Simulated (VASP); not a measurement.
# GaP (P6_3mc) in VASP: reference runs

Reference runs on GaP: the cell as given.

Program: VASP 6.6.1. These are calculated values, not measurements. Logs are shortened: lines on timing, memory, paths and dates and some standing lists are left out, and cuts for length are marked.

### Step 1. The structure

Symmetry: P6_3mc, No. 186, hexagonal system. The conventional cell has a = 3.842 Å, b = 3.842 Å, c = 6.333 Å, α = 90.00°, β = 90.00°, γ = 120.00°. Around Ga (site symmetry 3m) lie 4 P at 2.36 to 2.37 Å. Around P (site symmetry 3m) lie 4 Ga at 2.36 to 2.37 Å.

Measurements of this composition are mostly on another form, of space group No. 216.

### Step 2. Single point, PBEsol

INCAR reads:

```
PREC = Accurate
ENCUT = 520
EDIFF = 1E-7
ISMEAR = -1
SIGMA = 0.05
LREAL = F
LASPH = T
NELM = 60
ALGO = Normal
ISIF = 2
LWAVE = F
LCHARG = T
GGA = PS
LELF = T
LVHAR = T
NBANDS = 26
```

KPOINTS reads:

```
regular mesh
0
Gamma
  8 8 4
```

POSCAR reads:

```
GaP
1.0
    3.8417188846      0.0000000000      0.0000000000
   -1.9208594423      3.3270261483      0.0000000000
    0.0000000000      0.0000000000      6.3329327300
Ga P
2 2
Direct
    0.3333333333      0.6666666667      0.0000544900
    0.6666666667      0.3333333333      0.5000544900
    0.3333333333      0.6666666667      0.3739455100
    0.6666666667      0.3333333333      0.8739455100
```

Potentials or basis: VASP PAW PBE potentials, release 64 (Ga_d, P).

Command:

```sh
> cat potpaw_PBE.64/Ga_d/POTCAR potpaw_PBE.64/P/POTCAR > POTCAR
> mpirun -np 1 vasp_std > vasp.out
```

OUTCAR:

```text
PREC = Accurate
   ENCUT = 520
   EDIFF = 1E-7
   ISMEAR = -1
   LREAL = F
   LASPH = T
   NELM = 60
   ISIF = 2
   GGA = PS

 ion  position               nearest neighbor table
   1  0.333  0.667  0.000-   4 2.36   4 2.36   4 2.36   3 2.37
   2  0.667  0.333  0.500-   3 2.36   3 2.36   3 2.36   4 2.37
   3  0.333  0.667  0.374-   2 2.36   2 2.36   2 2.36   1 2.37
   4  0.667  0.333  0.874-   1 2.36   1 2.36   1 2.36   2 2.37

  LATTYP: Found a hexagonal cell.
 ALAT       =     3.8417188846
 C/A-ratio  =     1.6484633364

  Lattice vectors:

 A1 = (   3.8417188846,   0.0000000000,   0.0000000000)
 A2 = (  -1.9208594423,   3.3270261483,   0.0000000000)
 A3 = (   0.0000000000,   0.0000000000,   6.3329327300)

Analysis of symmetry for initial positions (statically):
=====================================================================
 Subroutine PRICEL returns:
 Original cell was already a primitive cell.

 Routine SETGRP: Setting up the symmetry group for a
 hexagonal supercell.

 Subroutine GETGRP returns: Found 12 space group operations
 (whereof  6 operations were pure point group operations)
 out of a pool of 24 trial point group operations.

The static configuration has the point symmetry C_3v.
 The point group associated with its full space group is C_6v.

Analysis of symmetry for dynamics (positions and initial velocities):
=====================================================================
 Subroutine PRICEL returns:
 Original cell was already a primitive cell.

 Routine SETGRP: Setting up the symmetry group for a
 hexagonal supercell.

 Subroutine GETGRP returns: Found 12 space group operations
 (whereof  6 operations were pure point group operations)
 out of a pool of 24 trial point group operations.

The dynamic configuration has the point symmetry C_3v.
 The point group associated with its full space group is C_6v.

 Subroutine INISYM returns: Found 12 space group operations
 (whereof  6 operations are pure point group operations),
 and found     1 'primitive' translations

----------------------------------------------------------------------------------------

                                     Primitive cell

  volume of cell :      80.9444

  direct lattice vectors                    reciprocal lattice vectors
     3.841718885  0.000000000  0.000000000     0.260300150  0.150284361  0.000000000
    -1.920859442  3.327026148  0.000000000     0.000000000  0.300568723  0.000000000
     0.000000000  0.000000000  6.332932730     0.000000000  0.000000000  0.157904725

  length of vectors
     3.841718885  3.841718885  6.332932730     0.300568723  0.300568723  0.157904725

  position of ions in fractional coordinates (direct lattice)
     0.333333333  0.666666667  0.000054490
     0.666666667  0.333333333  0.500054490
     0.333333333  0.666666667  0.373945510
     0.666666667  0.333333333  0.873945510

  ion indices of the primitive-cell ions
   primitive index   ion index
                 1           1
                 2           2
                 3           3
                 4           4

----------------------------------------------------------------------------------------

 KPOINTS: regular mesh

Automatic generation of k-mesh.
 Grid dimensions read from file:
 generate k-points for:    8    8    4

 Generating k-lattice:

  Cartesian coordinates                     Fractional coordinates (reciprocal lattice)
     0.032537519  0.018785545  0.000000000     0.125000000 -0.000000000  0.000000000
     0.000000000  0.037571090  0.000000000     0.000000000  0.125000000  0.000000000
     0.000000000  0.000000000  0.039476181     0.000000000  0.000000000  0.250000000

  Length of vectors
     0.037571090  0.037571090  0.039476181

  Shift w.r.t. Gamma in fractional coordinates (k-lattice)
     0.000000000  0.000000000  0.000000000

 Subroutine IBZKPT returns following result:
 ===========================================

 Found     30 irreducible k-points:

 Following reciprocal coordinates:
            Coordinates               Weight
  0.000000  0.000000  0.000000      1.000000
  0.125000  0.000000  0.000000      6.000000
  0.250000  0.000000  0.000000      6.000000
  0.375000  0.000000  0.000000      6.000000
  0.500000  0.000000  0.000000      3.000000
  0.125000  0.125000  0.000000      6.000000
[... 16 lines left out ...]
  0.250000  0.000000  0.500000      6.000000
  0.375000  0.000000  0.500000      6.000000
 [... further k-points ...]
   k-points           NKPTS =     30   k-points in BZ     NKDIM =     30   number of bands    NBANDS=     26
   number of dos      NEDOS =    301   number of ions     NIONS =      4
   total plane-waves  NPLWV =  43200
   dimension x,y,z NGX =    30 NGY =   30 NGZ =   48
   dimension x,y,z NGXF=    60 NGYF=   60 NGZF=   96
   ions per type =               2   2
   NGX,Y,Z   is equivalent  to a cutoff of  12.98, 12.98, 12.60 a.u.
   NGXF,Y,Z  is equivalent  to a cutoff of  25.96, 25.96, 25.20 a.u.
 SYSTEM =  unknown system
   PREC   = accura    normal or accurate (medium, high low for compatibility)
   ISTART =      0    job   : 0-new  1-cont  2-samecut
   ICHARG =      2    charge: 1-file 2-atom 10-const
   ISPIN  =      1    spin polarized calculation?
   LNONCOLLINEAR =      F non collinear calculations
   LSORBIT =      F    spin-orbit coupling
   LASPH  =      T    aspherical Exc in radial PAW
   ENCUT  =  520.0 eV  38.22 Ry    6.18 a.u.   7.14  7.14 11.78*2*pi/ulx,y,z
   NELM   =     60;   NELMIN=  2; NELMDL= -5     # of ELM steps
   EDIFF  = 0.1E-06   stopping-criterion for ELM
   LREAL  =      F    real-space projection
   EDIFFG = 0.1E-05   stopping-criterion for IOM
   NSW    =      0    number of steps for IOM
   IBRION =     -1    ionic relax: 0-MD 1-quasi-New 2-CG
   NFREE  =      0    steps in history (QN), initial steepest desc. (CG)
   ISIF   =      2    stress and relaxation
   ISYM   =      2    0-nonsym 1-usesym 2-fastsym
   POTIM  = 0.5000    time-step for ionic-motion
   TEBEG  =    0.0;   TEEND  =   0.0 temperature during run
   PSTRESS=    0.0 pullay stress
   NELECT =      36.0000    total number of electrons
   NUPDOWN=      -1.0000    fix difference up-down
   EMIN   =  10.00;   EMAX   =-10.00  energy-range for DOS
   EFERMI =   0.00;   METHOD = LEGACY
   ISMEAR =    -1;   SIGMA  =   0.05  broadening in eV -4-tet -1-fermi 0-gaus
   EFERMI_NEDOS =   21; number of points for ismear=-14 and -15
   IALGO  =     38    algorithm
   IMIX   =      4    mixing-type and parameters
     AMIX     =   0.40;   BMIX     =  1.00
     AMIX_MAG =   1.60;   BMIX_MAG =  1.00
  volume/ion in A,a.u.               =      20.24       136.56
  Fermi-wavevector in a.u.,A,eV,Ry     =   1.249626  2.361451 21.246389  1.561566
  Thomas-Fermi vector in A             =   2.383658
   LORBIT       =      0    0 simple, 1 ext, 2 COOP (PROOUT), +10 PAW based schemes
   GGA     = PS    functional components
   LHFCALC =     F    Hartree Fock is set to
   AEXX    =    0.0000 exact exchange contribution
   IVDW    =     0    specifies the selected vdW correction
   LEPSILON=     F    determine dielectric tensor
   LRPA    =     F    only Hartree local field effects (RPA)
 non-spin polarized calculation
  energy-cutoff  :      520.00
  volume of cell :       80.94
 maximum number of plane-waves:      2200
 NGX is ok and might be reduce to    30
   NGX = 15   NGY = 15   NGZ = 23

 number of electron      35.9999989 magnetization

 Free energy of the ion-electron system (eV)
  ---------------------------------------------------
  ext. energy  EPLUGINS =         0.00000000
  ---------------------------------------------------
  free energy    TOTEN  =       -19.81054795 eV

  energy without entropy =      -19.81054789  energy(sigma->0) =      -19.81054792

 E-fermi :   5.3167     XC(G=0): -10.0164

 val. band max:        4.6716027811   @ k =   0.0000   0.0000   0.0000
 cond. band min:       5.9469648737   @ k =   0.0000   0.0000   0.0000
 fundamental gap:      1.2753620927
 Fermi energy:         5.3166882912

 k-point     1 :       0.0000    0.0000    0.0000
  band No.  band energies     occupation
      1     -10.0574      2.00000
      2      -9.9743      2.00000
      3      -9.9695      2.00000
      4      -9.9695      2.00000
      5      -9.9550      2.00000
      6      -9.9550      2.00000
[... 18 lines left out ...]
     25      10.1402      0.00000
     26      12.5360      0.00000

 k-point     2 :       0.1250    0.0000    0.0000
  band No.  band energies     occupation
      1     -10.0618      2.00000
      2      -9.9849      2.00000
      3      -9.9692      2.00000
      4      -9.9647      2.00000
      5      -9.9494      2.00000
      6      -9.9489      2.00000
[... 18 lines left out ...]
     25      10.7565      0.00000
     26      11.4453      0.00000

 k-point     3 :       0.2500    0.0000    0.0000
  band No.  band energies     occupation
      1     -10.0733      2.00000
      2     -10.0177      2.00000
      3      -9.9595      2.00000
      4      -9.9549      2.00000
      5      -9.9346      2.00000
      6      -9.9345      2.00000
[... 18 lines left out ...]
     25      11.8176      0.00000
     26      12.2181      0.00000

 k-point     4 :       0.3750    0.0000    0.0000
  band No.  band energies     occupation
      1     -10.0849      2.00000
      2     -10.0478      2.00000
      3      -9.9510      2.00000
      4      -9.9484      2.00000
      5      -9.9215      2.00000
      6      -9.9194      2.00000
[... 18 lines left out ...]
     25      12.3707      0.00000
     26      13.6419      0.00000
[... 496 lines left out ...]
      1     -10.0259      2.00000
      2     -10.0259      2.00000
      3      -9.9581      2.00000
      4      -9.9581      2.00000
      5      -9.9575      2.00000
      6      -9.9575      2.00000
[... 18 lines left out ...]
     25      10.6899      0.00000
     26      10.6899      0.00000

 k-point    23 :       0.2500    0.0000    0.5000
  band No.  band energies     occupation
      1     -10.0457      2.00000
      2     -10.0457      2.00000
      3      -9.9474      2.00000
      4      -9.9474      2.00000
      5      -9.9445      2.00000
      6      -9.9445      2.00000
[... 18 lines left out ...]
     25      11.1601      0.00000
     26      11.1601      0.00000

 k-point    24 :       0.3750    0.0000    0.5000
  band No.  band energies     occupation
      1     -10.0650      2.00000
      2     -10.0650      2.00000
      3      -9.9405      2.00000
      4      -9.9405      2.00000
      5      -9.9336      2.00000
      6      -9.9336      2.00000
[... 18 lines left out ...]
     25      12.7964      0.00000
     26      12.7964      0.00000

 [... further k-points ...]

------------------------ aborting loop because EDIFF is reached ----------------------------------------

  FORCE on cell =-STRESS in cart. coord.  units (eV):
  Direction    XX          YY          ZZ          XY          YZ          ZX
  --------------------------------------------------------------------------------------
  -------------------------------------------------------------------------------------
  Total       -0.3299946     -0.3299946     -0.3492619      0.0000000      0.0000000     -0.0000000
  in kB       -6.5317682     -6.5317682     -6.9131366      0.0000000      0.0000000     -0.0000000
  external PRESSURE =      -6.6588910 kB  Pullay stress =       0.0000000 kB

 VOLUME and BASIS-vectors are now :
 -----------------------------------------------------------------------------
  energy-cutoff  :      520.00
  volume of cell :       80.94
      direct lattice vectors                 reciprocal lattice vectors
     3.841718885  0.000000000  0.000000000     0.260300150  0.150284361  0.000000000
    -1.920859442  3.327026148  0.000000000     0.000000000  0.300568723  0.000000000
     0.000000000  0.000000000  6.332932730     0.000000000  0.000000000  0.157904725

 POSITION                                       TOTAL-FORCE (eV/Angst)
 -----------------------------------------------------------------------------------
     -0.00000      2.21802      0.00035        -0.000000      0.000000     -0.002898
      1.92086      1.10901      3.16681        -0.000000     -0.000000     -0.002898
     -0.00000      2.21802      2.36817         0.000000      0.000000      0.002898
      1.92086      1.10901      5.53464         0.000000      0.000000      0.002898
 -----------------------------------------------------------------------------------
    total drift:                               -0.000000     -0.000000     -0.000392

  FREE ENERGIE OF THE ION-ELECTRON SYSTEM (eV)
  ---------------------------------------------------
  free  energy   TOTEN  =       -19.8105479544 eV

  energy  without entropy=      -19.8105478935  energy(sigma->0) =      -19.81054792
```

It took 34 s on 1 thread of Intel Xeon 6975P-C (Granite Rapids), shared host; peak memory 0.21 GiB.

Results:

| Property | Result |
| --- | --- |
| Free energy | -19.8105 eV |
| Pressure | -0.7 GPa |
| Band gap on the k mesh | 1.28 eV, direct |

Forces in eV/Å, atoms in the order of the input:
```
Ga   0.000  0.000 -0.003
Ga   0.000  0.000 -0.003
P    0.000  0.000  0.003
P    0.000  0.000  0.003
```

Caveat: the PAW data sets were made with another functional, which shifts forces and pressure a little. A k mesh can miss the band edges.
